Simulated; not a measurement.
## How much do the gradients of LiNbO3 depend on the method?

Cell: an entry of the Crystallography Open Database (COD), its atoms then relaxed with PBE in this cell.

Space group R-3:H (No. 148); a = 5.2120, c = 14.3560 Å, γ = 120.00°.

```csv
site,Wyckoff,site symmetry,x,y,z
Li,6c,3.,0.0000,0.0000,0.6435
Nb,6c,3.,0.0000,0.0000,0.8560
O,18f,1,0.3615,0.9841,0.4223
```

One atom of each set is listed; the run and its k-mesh use a cell of 10 atoms with edges of 5.65, 5.65, 5.65 Å.

First run. All values are calculated (DFT, PBE, plane waves and PAW, scalar-relativistic, 420 eV cutoff, Γ-centred 7×7×7 k-points, Fermi–Dirac smearing 0.02 eV), not measured.

```csv
site,V_zz (10²¹ V/m²),η
Li,0.042,0.00
Nb,7.55,0.00
O,1.89,0.74
```

Second run. The same atoms and settings, except that the functional is PBEsol.

Q: What does the second run give?

A: 

| site | V_zz | η | change of V_zz |
| --- | --- | --- | --- |
| Li | 0.040 | 0.00 | 0.00 |
| Nb | 7.53 | 0.00 | -0.02 |
| O | 1.89 | 0.77 | 0.00 |

No V_zz moves by more than 0.03.

Without spin–orbit coupling (the program notes it for Nb) the gradients can shift by some per cent, and by up to a factor of two, as the program warns.
For the second run: The largest force is 0.3 eV/Å, so the atoms aren't at the calculated equilibrium and relaxing them would move these values.

Cost: of two timed runs behind this (inputs of 10 atoms), the shorter needed 4.4 s of wall time and the longer 17 s, on 4 threads of Intel Xeon Platinum 8488C (Sapphire Rapids). Launch command: `dft run input.yaml --threads 4 --pin off --max-ram 8192MiB --backend cpu --events-out ev --progress --plain --runs-dir out`. The hosts were shared with other jobs. The program was a development build.
